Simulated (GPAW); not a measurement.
Runs of GPAW 26.7.0 on InAs. It takes space group F-43m (No. 216, cubic). The conventional cell has a = 6.036 Å, b = 6.036 Å, c = 6.036 Å, α = 90.00°, β = 90.00°, γ = 90.00°. In (site symmetry -43m) has 4 As at 2.61 Å as nearest neighbours. As (site symmetry -43m) has 4 In at 2.61 Å as nearest neighbours. 

```csv
task,level,cell,optimizer,fmax,max steps,convergence,gap on the mesh (eV),pressure (GPa),relaxed volume (Å³/atom)
relaxation of cell and atoms,PBEsol+D3(BJ),relaxed,BFGS,0.02 eV/Å,60,density=1e-05 forces=0.0001,none,0.0,(a)
relaxation of cell and atoms,PBEsol+D4,relaxed,BFGS,0.02 eV/Å,60,density=1e-05 forces=0.0001,none,0.0,27.58
relaxation of cell and atoms,PBEsol+D3(BJ)+ATM,relaxed,BFGS,0.02 eV/Å,60,density=1e-05 forces=0.0001,none,0.0,27.33
relaxation of cell and atoms,PBEsol,relaxed,BFGS,0.02 eV/Å,60,density=1e-05 forces=0.0001,none,0.0,28.08
single point,PBEsol,"atoms moved at random, drawn with an rms of 0.05 Å",-,-,-,-,none,1.3,-
relaxation of cell and atoms,PBEsol+D3,relaxed,BFGS,0.02 eV/Å,60,density=1e-05 forces=0.0001,none,0.1,(b)
single point,PBEsol,as given,-,-,-,-,none,1.3,-
```

Alike in all rows: potentials or basis PAW data sets generated in the run's folder for this functional, pw; no spin polarisation; k mesh 8 × 8 × 8; cutoff (eV) 600; smearing fermi-dirac 0.05 eV.

Task: Fill in the values left out.

Result: (a) 27.25; (b) 27.50.

Caveats: the real-space grid changes only in steps as the cell moves (some runs); pairwise dispersion overbinds metals, which lowers pressure and volume (some runs); this crystal is a semiconductor, whose small gap the functional closes, so the metal is an error of the method (some runs).

A k mesh can miss the band edges, and the runs leave out spin-orbit coupling on As, In.

A gap of «none» marks a metal or a gap under the smearing width.

Time and hardware: 7 timed runs behind this (inputs of 2 atoms) took 20 s to 2.2 min of wall time each (median 45 s), on one thread of Arm Neoverse V1. Of these: PBEsol+D3 cell relaxation, 30 s; PBEsol+D3(BJ) cell relaxation, 44 s; PBEsol cell relaxation, 46 s; PBEsol single point (2 runs), 20 s to 2.2 min each; PBEsol+D4 cell relaxation, 79 s. This isn't a like-for-like benchmark. The hosts were shared with other jobs.
